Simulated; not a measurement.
# LaAlGe (I4_1md): a single-point run

Aim: a sound single-point run of LaAlGe (I4_1md). The structure is shown as the input types it.

Method: DFT PBE, scalar-relativistic, plane waves, PAW.

## 1. Starting point

Symmetry: I4_1md, No. 109, tetragonal system. Conventional cell: a = 4.338 Å, b = 4.338 Å, c = 14.811 Å, α = 90.00°, β = 90.00°, γ = 90.00°. Around La (site symmetry 2mm) lie 6 Al at 3.28 to 3.31 Å and 6 Ge at 3.29 to 3.30 Å. Al (site symmetry 2mm) is surrounded by 3 Ge at 2.47 to 2.50 Å. Around Ge (site symmetry 2mm) lie 3 Al at 2.47 to 2.50 Å.

Structure file:

```cif
data_structure
_symmetry_space_group_name_H-M 'I4_1md'
_symmetry_Int_Tables_number 109
_cell_length_a 4.3384
_cell_length_b 4.3384
_cell_length_c 14.8114
_cell_angle_alpha 90.000
_cell_angle_beta 90.000
_cell_angle_gamma 90.000
_cell_volume 278.78
loop_
_atom_site_label
_atom_site_type_symbol
_atom_site_symmetry_multiplicity
_atom_site_Wyckoff_symbol
_atom_site_fract_x
_atom_site_fract_y
_atom_site_fract_z
_atom_site_occupancy
La1 La 4 a 0.50000 0.50000 0.99920 1
Al1 Al 4 a 0.00000 0.00000 0.08289 1
Ge1 Ge 4 a 0.00000 0.00000 0.91621 1
```

## 2. The calculation

input.yaml reads:

```yaml
crystal:
  lattice:
    - [-2.169213914181, 2.169213914181, 7.405702140206]
    - [2.169213914181, -2.169213914181, 7.405702140206]
    - [2.169213914181, 2.169213914181, -7.405702140206]
  atoms:
    - { symbol: La, position: [0.7492020038468, 0.7492020038468, -9.677831032701e-19] }
    - { symbol: La, position: [0.4992020038468, -0.0007979961531971, 0.5] }
    - { symbol: Al, position: [0.3328873258383, 0.3328873258383, 1.958034439465e-19] }
    - { symbol: Al, position: [0.08288732583826, 0.5828873258383, 0.5] }
    - { symbol: Ge, position: [0.1662106703149, 0.1662106703149, 4.28959993607e-20] }
    - { symbol: Ge, position: [0.9162106703149, 0.4162106703149, 0.5] }
basis:
  ecutwfc: 420
  ecutrho_ratio: 1
kpoints:
  mp_grid: { grid: [8, 8, 8] }
hamiltonian:
  xc: pbe
scf:
  occupations: { method: gaussian, width: 0.05 }
  max_iter: 100
output:
  forces: true
  stress: true
```

Launch:

```bash
dft run input.yaml --threads 8 --pin off --max-ram 12288MiB --backend cpu --events-out ev --progress --plain --runs-dir out
```

Q: Will this input give a usable result? If not, why, and what should change?

This run ends as converged, with warnings (cutoff below recommended). It gives a pressure of 20 GPa, which is large; a structure far from rest gives such values too, whatever the setting.

The suspect setting: basis.ecutrho_ratio is 1. The density grid can't hold the products of the orbitals.

Run again and compare: set basis.ecutrho_ratio to 4.

Of two timed runs behind this (inputs of 6 atoms), the shorter needed 2.7 s of wall time and the longer 3.9 s, on 8 threads of Arm Neoverse V2. For example: PBE single point, 3.9 s. The hosts were shared, so the times are rough. The program was a development build.
